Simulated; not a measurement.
# SrSi: frozen-core PAW against all-electron methods

```yaml
crystal:
  lattice:
    - [2.41500, -5.66500, 0.00000]
    - [2.41500, 5.66500, 0.00000]
    - [0.00000, 0.00000, 4.04000]
  atoms:
    - { symbol: Sr, position: [0.64000, 0.36000, 0.75000] }
    - { symbol: Sr, position: [0.36000, 0.64000, 0.25000] }
    - { symbol: Si, position: [0.93400, 0.06600, 0.75000] }
    - { symbol: Si, position: [0.06600, 0.93400, 0.25000] }
```

Atoms are numbered in the order listed.

The conventional cell has a = 4.830 Å, b = 11.330 Å, c = 4.040 Å, α = 90.00°, β = 90.00°, γ = 90.00°. Sr (atom 1) has 7 Si at 3.26 to 3.36 Å as nearest neighbours. Around Si (atom 3) lie 2 Si at 2.51 Å.

The cell is COD entry 1538529, as deposited and not checked against the literature; nothing was relaxed.

All numbers are computed: DFT, PBE, PAW with the program's default frozen-core files, scalar-relativistic; DFT, PBE, all-electron PAW with datasets made for the crystal, scalar-relativistic; DFT, PBE, all-electron LAPW, scalar-relativistic.

For PAW: a Γ-centred 8×8×8 k mesh, Fermi–Dirac smearing of 0.05 eV, cutoff 420 eV, no spin polarisation. The crystal-made all-electron datasets (AE datasets) take a cutoff of 220 eV at this cell. LAPW targets a basis error of 1 meV/atom. The runs share mesh, smearing and spin set-up. Plane-wave (PAW) pressures include the program's estimate of the Pulay term.

Stress and pressure are positive in compression.

Levels count from the Fermi level.

```tsv
quantity	PAW	AE datasets	LAPW
pressure (GPa)	0.03	0.03	0.03
stress xx (GPa)	0.04	0.03	0.04
stress yy (GPa)	-0.06	-0.08	-0.07
stress zz (GPa)	0.12	0.12	0.13
force on Sr1, y (eV/Å)	0.073	0.073	0.073
force on Si3, y (eV/Å)	-0.235	-0.234	-0.234
highest filled level at Γ (eV)	-0.362	-0.360	-0.360
lowest empty level at Γ (eV)	0.999	0.997	0.997
highest filled level at T (eV)	-1.172	-1.173	-1.173
lowest empty level at T (eV)	1.129	1.129	1.129
```

PAW's pressure differs from the LAPW value by about 0.01 GPa or less.

Time and hardware: 3 timed runs behind this (inputs of 4 atoms) needed 32 s to 1.9 min of wall time each, on one thread of Arm Neoverse V1. Launch command: `dft run input.yaml --threads 1 --pin off --max-ram 3072MiB --backend cpu --events-out ev --progress --plain --runs-dir out`. The hosts were shared, and the program was a development build.
